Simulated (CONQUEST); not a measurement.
The system is BP.

```xyz
4
Lattice="3.2089 0.0000 0.0000 0.0000 3.2089 0.0000 0.0000 0.0000 4.5380" Properties=species:S:1:pos:R:3 pbc="T T T"
P     1.5996    3.2074    3.4266
P     3.2040    1.6030    1.1576
B     1.5954    1.5743    2.2675
B     3.1999    3.1788    4.5365
```

The cell isn't the ideal one: atoms moved at random, drawn with an rms of 0.05 Å.

Program: CONQUEST 1.3. Alike in all runs: task single point; level PBE; no spin polarisation; cell atoms moved at random, drawn with an rms of 0.05 Å. Hardware: 1 thread of Intel(R) Xeon(R) 6975P-C (Granite Rapids), with other jobs on the host.

Problem. Order these runs on this cell by their wall time, lowest first.
A. potentials or basis PseudoDojo NC PBE, SZ, linear scaling with L range 14 bohr, grid cutoff 120 Ha; smearing none (density matrix without k points); solver linear scaling; SCF tolerance 1e-05
B. potentials or basis PseudoDojo NC PBE, SZ, grid cutoff 120 Ha; k mesh 8 × 8 × 6; smearing fermi-dirac 0.05 eV; solver diagonalisation; SCF tolerance 1e-06
C. potentials or basis PseudoDojo NC PBE, SZ, linear scaling with L range 20 bohr, grid cutoff 120 Ha; smearing none (density matrix without k points); solver linear scaling; SCF tolerance 1e-05

Solution. B (7.6 s), A (57 s), C (190 s).

Caveats: the atomic basis is small; the density matrix is cut off at a finite range, which raises the energy and shifts forces and pressure (some runs).
